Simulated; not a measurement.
ZrO2 under changes of volume

One of the cells (10.990 Å³/atom); the others are scaled copies at fixed shape and fractional positions:

```xyz
3
Lattice="0.0000 2.5451 2.5451 2.5451 0.0000 2.5451 2.5451 2.5451 0.0000" Properties=species:S:1:pos:R:3 pbc="T T T"
Zr    0.0000    0.0000    0.0000
O     3.8176    3.8176    3.8176
O     1.2725    1.2725    1.2725
```

Measurements of this composition are mostly on another form, of space group No. 14.

| Item | Value |
| --- | --- |
| Program | unnamed code |
| Functional | LDA |
| Potentials or basis | built-in PAW |
| Cutoff | 420 eV (not typed: the program's choice for these potentials) |
| k mesh | 9 × 9 × 9 |
| Occupations | fermi-dirac, width 0.05 eV |
| Spin | no spin polarisation |

```tsv
volume (Å³/atom)	energy over the lowest point (meV/atom)	pressure (GPa)	gap on the mesh (eV)
10.331	5.26	6.8	3.46
10.551	0.00	0.8	3.41
10.770	?	?	?
10.990	12.49	-9.5	3.30
11.210	28.58	-13.9	3.24
11.430	50.38	-17.8	3.19
11.650	77.17	-21.3	3.14
```

Task: What does the run at 10.770 Å³/atom give?

Result: Energy over the lowest point 2.74 meV/atom; pressure -4.6 GPa; gap on the mesh 3.35 eV.

Worked out: A Birch-Murnaghan fit of order 3 (a polynomial in V^(-2/3)) to the other rows has its minimum at 10.58 Å³/atom with B0 = V·E''(V) = 274 GPa and B' = 4.5. It gives 2.69 meV/atom at 10.770 Å³/atom, against the run's 2.74, and -dE/dV = -4.6 GPa, against -4.6. A straight line through the other rows of the gap, of slope -2.7 eV per unit of ln V, gives 3.35 eV, against the run's 3.35.

Energies are extrapolated to zero smearing.

Caveats: odd divisions of the mesh miss points on the zone boundary, where band edges often lie, so the gap on the mesh can be too wide; the PAW data sets come from PBE, with cores solved anew for the run's functional, which leaves a small shift of forces and pressure.

A mesh can miss the band edges. Spin-orbit coupling on Zr is left out.

Timing: 7 timed runs behind this (LDA single point; inputs of 3 atoms) took 0.85 to 1.3 s of wall time each (median 1 s), on one thread of Intel Xeon at 2.3 GHz. Launch command: `dft run input.yaml --threads 1 --pin off --max-ram 3584MiB --backend cpu --events-out ev --progress --plain --runs-dir out`. The hosts were shared, and the program was a development build.
